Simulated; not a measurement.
**GaP with Al replacing Ga: Gradients around a point defect**

Defect: Al replacing Ga, neutral cell, 54 atoms; a supercell of GaP (zinc blende type, F-43m) built from an entry of the Crystallography Open Database (COD), with the ions relaxed around the defect (PBE).

Space group F-43m (No. 216); a = 16.3515 Å.

| site | Wyckoff | site symmetry | x | y | z |
| --- | --- | --- | --- | --- | --- |
| Al | 4a | -43m | 0.0000 | 0.0000 | 0.0000 |
| Ga2 | 48h | ..m | 0.1667 | 0.0000 | 0.1667 |
| Ga5 | 16e | .3m | 0.3333 | 0.8333 | 0.1667 |
| Ga9 | 16e | .3m | 0.6667 | 0.6667 | 0.3333 |
| Ga15 | 24f | 2.mm | 0.5000 | 0.6667 | 0.5000 |
| P28 | 16e | .3m | 0.0832 | 0.9168 | 0.0832 |
| P29 | 24g | 2.mm | 0.2500 | 0.9167 | 0.2500 |
| P33 | 48h | ..m | 0.5833 | 0.7500 | 0.4167 |
| P41 | 16e | .3m | 0.4167 | 0.5833 | 0.4167 |
| P54 | 4c | -43m | 0.7500 | 0.2500 | 0.7500 |

One atom of each set is listed; the run and its k-mesh use a cell of 54 atoms with edges of 11.56, 11.56, 11.56 Å.

The numbers come from a DFT calculation (PBE, plane waves and PAW (field gradients read without the response of the frozen cores, which leaves them typically 4 to 6 % off), scalar-relativistic, 420 eV cutoff, Γ-centred 3×3×3 k-points, Fermi–Dirac smearing 0.01 eV).

C_Q = eQV_zz/h, which is 24.18 MHz for Q = 1 b and V_zz = 10²¹ V/m²; η = (V_xx − V_yy)/V_zz.

Moments used: Q(27Al) = 146.6 mb; Q(69Ga) = 171.0 mb. A dash for C_Q marks nuclei without such a moment.

Q: What gradients do the nuclei at and around the defect feel?

A: The run is not spin-polarised.

```json
{"site": "Al", "atoms alike": "1", "distance (Å)": "0.00", "V_zz (10²¹ V/m²)": "0.00", "η": "–", "C_Q (MHz)": "0"}
{"site": "P28", "atoms alike": "4", "distance (Å)": "2.36", "V_zz (10²¹ V/m²)": "-2.04", "η": "0.00", "C_Q (MHz)": "–"}
{"site": "Ga2", "atoms alike": "12", "distance (Å)": "3.85", "V_zz (10²¹ V/m²)": "0.10", "η": "0.29", "C_Q (MHz)": "0.420"}
{"site": "P33", "atoms alike": "12", "distance (Å)": "4.52", "V_zz (10²¹ V/m²)": "0.016", "η": "0.75", "C_Q (MHz)": "–"}
{"site": "Ga15", "atoms alike": "6", "distance (Å)": "5.45", "V_zz (10²¹ V/m²)": "0.005", "η": "0.78", "C_Q (MHz)": "0.022"}
{"site": "P29", "atoms alike": "6", "distance (Å)": "5.94", "V_zz (10²¹ V/m²)": "-0.021", "η": "0.13", "C_Q (MHz)": "–"}
{"site": "Ga5", "atoms alike": "4", "distance (Å)": "6.68", "V_zz (10²¹ V/m²)": "<0.005", "η": "–", "C_Q (MHz)": "≈0"}
{"site": "P54", "atoms alike": "1", "distance (Å)": "7.08", "V_zz (10²¹ V/m²)": "0.00", "η": "–", "C_Q (MHz)": "–"}
```

The nearest sites are listed, then the nearest (where missing) and the farthest of each element: 8 of 10 sites, with |V_zz| up to 0.004 on the others.

In the pure host every site is cubic and has no gradient, so all of these come from the defect and its images; values under about 0.05 can also be noise of the relaxation.

The impurity has 4 P at 2.36 Å.

The defect repeats with the cell of 54 atoms, so it feels its images. P29, Ga5 and P54 lie about as near to a second image as to the first, so V_zz and η there (zeros too) aren't those beside a lone defect. The relaxation keeps the site symmetry -43m of the start, so the impurity can't leave its site; a start off the site could end lower.

The run behind this (54 atoms in its input) needed 40 s of wall time on 4 threads of AMD EPYC 9R45 (Zen 5), with a peak memory of 6.3 GiB. Command: `dft run input.yaml --threads 4 --pin off --max-ram 8192MiB --backend cpu --events-out ev --progress --plain --runs-dir out`. The machine was shared with other jobs. The program was a development build.
